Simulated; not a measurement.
# Generalised stacking fault in PtSeS

All numbers below come from DFT PBE+D3(BJ), scalar-relativistic, plane waves, PAW. Settings: plane waves to 420 eV, k-mesh 15×15×4 (Γ-centred), Gaussian smearing 0.15 eV. Spin–orbit coupling is left out, which can shift energies with elements as heavy as these. No spin polarisation. Energies are free energies at this smearing, counted from the undisturbed cell; pressure is positive in compression.

The starting cell (relaxed at this level; it needn't be the usual structure):

```
CELL_PARAMETERS angstrom
-3.67787 0.00000 0.00000
-1.83893 -3.18513 0.00000
0.00000 0.00000 14.14041
ATOMIC_POSITIONS crystal
Pt 0.33333 0.33333 0.83793
Pt 0.33333 0.33333 0.17127
Pt 0.33333 0.33333 0.50460
Se 0.00000 0.00000 0.07853
Se 0.00000 0.00000 0.41186
Se 0.00000 0.00000 0.74520
S 0.66667 0.66667 0.92142
S 0.66667 0.66667 0.25475
S 0.66667 0.66667 0.58809
```

The cut lies on the cell's a–b face, a (0 0 1) plane (indices in the standard cell, whose axes needn't be the Cartesian ones shown) of area 11.71 Å², between layers 2.22 Å apart. Vector c is tilted by f times 1·a + 1·b (length 6.370 Å) with the atoms' Cartesian places fixed: one unrelaxed fault a cell. The cell is metallic on the mesh throughout.

| f | γ (mJ/m²) | shear traction, the slope of γ along the slip (GPa) |
| --- | --- | --- |
| 0.0000 | 0 | 0.0 |
| 0.0833 | 120 | 4.0 |
| 0.1667 | 359 | 4.2 |
| 0.3333 | 522 | 0.0 |
| 0.5000 | 921 | 7.9 |
| 0.6667 | 1557 | 0.0 |
| 0.8333 | 672 | -12.0 |

Cost: 7 runs of about 31 core-minutes in all, on Arm Neoverse V1 (shared hosts).